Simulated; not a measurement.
The system is EuAl4.

```
Eu Al
1.0
    -2.16794    2.16794    5.59596
     2.16794   -2.16794    5.59596
     2.16794    2.16794   -5.59596
Eu Al
1 4
Direct
  0.00000 0.00000 0.00000
  0.38578 0.38578 0.00000
  0.61422 0.61422 0.00000
  0.25000 0.75000 0.50000
  0.75000 0.25000 0.50000
```

The cell is a database's computed one.

| Item | Value |
| --- | --- |
| Program | unnamed code |
| Task | relaxation of cell and atoms |
| Functional | PBEsol |
| Potentials or basis | built-in PAW |
| Cutoff | 420 eV (not typed: the program's choice for these potentials) |
| k mesh | 9 × 9 × 9 |
| Occupations | fermi-dirac, width 0.05 eV |
| Spin | collinear spin, ferromagnetic start |
| Starting moments | [7.0, 0.0, 0.0, 0.0, 0.0] μB |

At the start: volume 21.04 Å³/atom.

**Question.** How do energy, volume and symmetry change on relaxing?

**Answer.** It ends after 4 steps and the volume is 20.44 Å³/atom (-2.9 %); space group I4/mmm (No. 139, to 0.05 Å); moment 6.94 μB per cell.

The path:
```csv
step,energy change (eV),largest force (eV/Å),volume (Å³)
1,0.0000,0.1487,105.20
2,-0.0194,0.0199,102.19
3,-0.0195,0.0023,102.18
4,-0.0186,0.0024,102.18
```

Final structure:
```
CELL_PARAMETERS angstrom
-2.13756 2.13756 5.59066
2.13756 -2.13756 5.59066
2.13756 2.13756 -5.59066
ATOMIC_POSITIONS crystal
Eu 0.00000 0.00000 0.00000
Al 0.38756 0.38756 0.00000
Al 0.61244 0.61244 0.00000
Al 0.25000 0.75000 0.50000
Al 0.75000 0.25000 0.50000
```

Caveat: the plane-wave basis is chosen anew once the cell has moved, so the energies of steps on either side of that aren't comparable; without U or exact exchange the f levels are misplaced, which can shift volumes; the PAW data sets come from PBE, with cores solved anew for the run's functional, which leaves a small shift of forces and pressure.

Cost: a run of the PBEsol cell relaxation behind this (5 atoms in its input) took 95 s of wall time on one thread of Intel Xeon at 2.3 GHz, with a peak memory of 0.63 GiB. The command was `dft run input.yaml --threads 1 --pin off --max-ram 3584MiB --backend cpu --events-out ev --progress --plain --runs-dir out`. The host was shared, so the time is rough. The program was a development build.
